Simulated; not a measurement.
Crystal: YbB6.

```xyz
7
Lattice="4.1444 0.0000 0.0000 0.0000 4.1444 0.0000 0.0000 0.0000 4.1444" Properties=species:S:1:pos:R:3 pbc="T T T"
Yb    0.0000    0.0000    0.0000
B     2.0722    2.0722    3.2865
B     2.0722    2.0722    0.8579
B     2.0722    3.2865    2.0722
B     3.2865    2.0722    2.0722
B     2.0722    0.8579    2.0722
B     0.8579    2.0722    2.0722
```

Base run:

* Program: an electronic-structure code
* Functional: PBE
* Potentials or basis: built-in PAW
* Cutoff: 420 eV (not typed: the program's choice for these potentials)
* k mesh: 5 × 5 × 5
* Occupations: fermi-dirac, width 0.05 eV
* Spin: collinear spin, ferromagnetic start
* Starting moments: [1.0, 0.0, 0.0, 0.0, 0.0, 0.0, 0.0] μB

Its results: band gap on the k mesh none (metal or under the smearing width); pressure 0.0 GPa; net moment 0.00 μB per cell; largest force 1.621 eV/Å.

Task: The run is repeated on the same cell with these changes: functional from PBE to PBEsol. What comes out?

Result: Band gap on the k mesh none (metal or under the smearing width); pressure -2.9 GPa; net moment 0.00 μB per cell; largest force 1.609 eV/Å.

PBEsol binds more tightly than PBE, so the same cell stands under less pressure.

Caveats: spin-orbit coupling is left out, which moves the levels of the heavy elements; without U or exact exchange the f levels are misplaced, which can shift volumes; forces of over 1 eV/Å show positions far from the minimum, so gaps and moduli don't describe the material at rest; the starting moments weren't kept; the PAW data sets come from PBE, with cores solved anew for the run's functional, which leaves a small shift of forces and pressure (some runs).

Wall times with 7 atoms in the input: PBE band structure, 2.5 s; PBEsol band structure, 2.6 s. They ran on 4 threads of Intel Xeon 6975P-C (Granite Rapids). Launch command: `dft run input.yaml --threads 4 --pin off --max-ram 11264MiB --backend cpu --events-out ev --progress --plain --runs-dir out`. The times give a sense of scale, and aren't a controlled comparison. The hosts were shared with other jobs. The program was a development build.
